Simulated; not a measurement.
Na₅LuW₄O₁₆, one structure, two calculations

Cell: a structure deposited in the COD whose atoms were relaxed with PBE, the cell held.

```cif
data_Na5LuW4O16
_symmetry_space_group_name_H-M 'I4_1/a:1'
_symmetry_Int_Tables_number 88
_cell_length_a 11.3870
_cell_length_b 11.3870
_cell_length_c 11.2820
_cell_angle_alpha 90.000
_cell_angle_beta 90.000
_cell_angle_gamma 90.000
loop_
_atom_site_label
_atom_site_type_symbol
_atom_site_symmetry_multiplicity
_atom_site_Wyckoff_symbol
_atom_site_fract_x
_atom_site_fract_y
_atom_site_fract_z
Na1 Na 16 f 0.1188 0.2940 0.9700
Na9 Na 4 a 0.0000 0.5000 0.2500
Lu Lu 4 b 0.5000 0.0000 0.2500
W W 16 f 0.1824 0.5920 0.0099
O21 O 16 f 0.3234 0.5801 0.9336
O29 O 16 f 0.1809 0.7158 0.1044
O37 O 16 f 0.5598 0.1134 0.4111
O45 O 16 f 0.1461 0.4684 0.1005
```

One atom of each set is listed; the run and its k-mesh use a cell of 52 atoms with edges of 9.83, 9.83, 9.83 Å.

First run. The numbers come from a DFT calculation (PBE, plane waves and PAW, scalar-relativistic, 420 eV cutoff, Γ-centred 3×3×3 k-points, Fermi–Dirac smearing 0.02 eV).

```
site  V_zz (10²¹ V/m²)     η
 Na1              0.92  0.88
 Na9             -1.08  0.00
  Lu             -4.65  0.00
   W            -17.20  0.21
 O21              2.66  0.41
 O29             -0.99  0.93
 O37              2.70  0.11
 O45              1.38  0.75
```

Second run. The same atoms and settings, except that the functional is r2SCAN and the cutoff is 500 eV.

(1) What does the second run give?

Answers

(1) 

```tsv
site	V_zz	η	change of V_zz
Na1	0.94	0.89	+0.02
Na9	-1.10	0.00	-0.02
Lu	-4.68	0.00	-0.03
W	-18.06	0.22	-0.86
O21	2.83	0.39	+0.17
O29	-1.14	0.96	-0.15
O37	2.89	0.13	+0.19
O45	1.59	0.66	+0.21
```

The largest change of V_zz is on W, from -17.20 to -18.06. In per cent, |V_zz| changes by +2 to +3 on Na, 0 on Lu, +5 on W, +6 to +15 on O (all sites that start above 0.5).

Without spin–orbit coupling the gradients at and beside Lu and W can be off by some per cent, at some sites by more.
For the second run: The largest force is 0.5 eV/Å, so the atoms aren't at the calculated equilibrium and relaxing them would move these values.

Cost: of two timed runs behind this (inputs of 52 atoms), the shorter took 1.7 min of wall time and the longer 3.6 min, on 4 threads of Arm Neoverse V1. Launch command: `dft run input.yaml --threads 4 --pin off --max-ram 8192MiB --backend cpu --events-out ev --progress --plain --runs-dir out`. The hosts were shared with other jobs. The program was a development build.
